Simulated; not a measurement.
Runs of the program on Ag. Symmetry: Fm-3m, No. 225, cubic system. The conventional cell has a = 4.085 Å, b = 4.085 Å, c = 4.085 Å, α = 90.00°, β = 90.00°, γ = 90.00°. Around Ag (site symmetry m-3m) lie 12 Ag at 2.89 Å.

| task | level | spin | cell | k mesh | cutoff (eV) | points for each segment of the path | mesh quality | gap on the mesh (eV) | pressure (GPa) | relaxed volume (Å³/atom) |
| --- | --- | --- | --- | --- | --- | --- | --- | --- | --- | --- |
| single point | r2SCAN0 | SOC, no magnetisation | as given | 6 × 6 × 6 | 500 | - | coarse | none | (b) | - |
| relaxation of cell and atoms | revPBE+D4 | off | relaxed | 11 × 11 × 11 | 420 | - | not flagged | - | 0.0 | 16.85 |
| relaxation of cell and atoms | PBEsol+D4 | off | relaxed | 11 × 11 × 11 | 420 | - | not flagged | - | 0.0 | (a) |
| band structure | exchange-only PBE | off | as given | 11 × 11 × 11 | 420 | 14 | not flagged | none | 23.3 | - |
| relaxation of cell and atoms | RPBE+D3(BJ) | off | relaxed | 11 × 11 × 11 | 420 | - | not flagged | - | 0.0 | 14.20 |

Alike in all rows: potentials or basis built-in PAW; smearing fermi-dirac 0.05 eV.

Question: Fill in the values left out.

Answer: (a) 16.21; (b) 2.9.

Caveats: some runs use coarse meshes; the PAW data sets come from PBE, with cores solved anew for the run's functional, which leaves a small shift of forces and pressure; the plane-wave basis is chosen anew once the cell has moved, so the energies of steps on either side of that aren't comparable (some runs); the thresholds are loose for stress (some runs); so large a pressure means that the cell lies far from this level's equilibrium, or that cutoff or potentials fall short (some runs); the volume moved by over 15 % (some runs); the volume moved by -17 % from the deposited cell, more than functionals usually miss (some runs).

A k mesh can miss the band edges, and rows without SOC leave out spin-orbit coupling on Ag.

A gap of «none» marks a metal or a gap under the smearing width.

Runs at the PBE level aren't shown here.

Timing: 5 timed runs behind this took 1.1 to 45 s of wall time each (median 1.8 s), on 2 threads of Arm Neoverse V2. Of these: RPBE+D3(BJ) cell relaxation, 1.8 s; revPBE+D4 cell relaxation, 1.8 s; PBEsol+D4 cell relaxation, 2.5 s; r2SCAN0 single point with spin-orbit coupling, 45 s. Launch command of the longest: `dft run input.yaml --threads 2 --pin off --max-ram 5632MiB --backend cpu --events-out ev --progress --plain --runs-dir out`. Each time covers all that its run computed. The hosts were shared with other jobs. The program was a development build.
